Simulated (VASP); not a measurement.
The system is Bi2Pd (Urvantsevite).

```
Bi Pd
1.0
    -1.68100    1.68100    6.49150
     1.68100   -1.68100    6.49150
     1.68100    1.68100   -6.49150
Bi Pd
2 1
Direct
  0.36300 0.36300 0.00000
  0.63700 0.63700 0.00000
  0.00000 0.00000 0.00000
```

| Item | Value |
| --- | --- |
| Program | VASP 6.6.1 |
| Task | relaxation of cell and atoms |
| Functional | PBE |
| Potentials or basis | VASP PAW PBE potentials, release 64 (Bi, Pd) |
| Cutoff | 300 eV |
| k mesh | 8 × 8 × 8 |
| Occupations | methfessel-paxton, width 0.1 eV |
| Spin | no spin polarisation |

At the start: pressure 3.2 GPa; volume 24.46 Å³/atom.

How do energy, volume and symmetry change on relaxing?

Over 11 steps the energy falls by 11.3 meV/atom and the volume is 25.71 Å³/atom (+5.1 %); space group I4/mmm (No. 139, to 0.05 Å).

The path:
| step | energy change (eV) | largest force (eV/Å) | pressure (GPa) | volume (Å³) |
| --- | --- | --- | --- | --- |
| 1 | 0.0000 | 0.0440 | 3.20 | 73.37 |
| 2 | -0.0076 | 0.3281 | -2.33 | 78.68 |
| 3 | -0.0268 | 0.1703 | 0.07 | 76.17 |
| 4 | -0.0268 | 0.1742 | -0.05 | 76.23 |
| 5 | -0.0292 | 0.1376 | -0.04 | 76.41 |
| 6 | -0.0332 | 0.0318 | -0.07 | 76.94 |
| 7 | -0.0335 | 0.0046 | -0.05 | 77.13 |
| 8 | -0.0339 | 0.0098 | 0.09 | 77.01 |
| 9 | -0.0339 | 0.0111 | 0.16 | 76.98 |
| 10 | -0.0339 | 0.0250 | -0.17 | 77.31 |
| 11 | -0.0340 | 0.0049 | -0.01 | 77.13 |

Final structure:
```
CELL_PARAMETERS angstrom
-1.70078 1.70078 6.66579
1.70078 -1.70078 6.66579
1.70078 1.70078 -6.66579
ATOMIC_POSITIONS crystal
Bi 0.36584 0.36584 0.00000
Bi 0.63416 0.63416 0.00000
Pd 0.00000 0.00000 0.00000
```

Caveat: the cutoff is under 1.25 times the usual one of these potentials, so pressure, stress and relaxed cells hold a basis-set (Pulay) error.

Timing: the PBE cell relaxation behind this (3 atoms in its input) took 4 min of wall time on one MPI rank of Intel Xeon Platinum 8488C (Sapphire Rapids). Command: `mpirun -np 1 vasp_std > vasp.out`. The host was shared, so the time is rough.
